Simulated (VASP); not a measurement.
Results of a calculation; reference values are marked as such.
# Can a plain input be trusted? Effective masses, 6 materials

Plain means here: program defaults, k points 0.5 per Å apart. The error is the difference from a run with the tightest settings of the same material. Wanted: masses at the band edges within 5 %; gap between the edges within 0.01 eV.

| Material | Functional | Masses at the band edges: error | Gap between the edges: error (eV) | Worst error over its tolerance |
|---|---|---|---|---|
| BAs (F-43m) | PBE | 24 % | 0.011 | 4.9 |
| Si (Fd-3m) | r2SCAN | 0.64 % | 0.010 | 1.04 |
| AlAs (F-43m) | PBE | 1.1 % | 0.027 | 2.7 |
| ZnSe (F-43m) | PBEsol | 91 % | 0.019 | 18 |
| C (Fd-3m) | PBE | 8.6 % | 0.023 | 2.3 |
| SiC (F-43m) | PBE | 1.9 % | 0.024 | 2.4 |

6 of the 6 plain inputs miss the tolerance; the largest miss is ZnSe (F-43m), at 18 times it.

Time and hardware: 6 timed runs behind this (inputs of 2 atoms) needed 4 min to 1.7 h of wall time each (median 16 min), on 2 MPI ranks of various Intel Xeon processors. The hosts were shared with other jobs, which can slow a run.
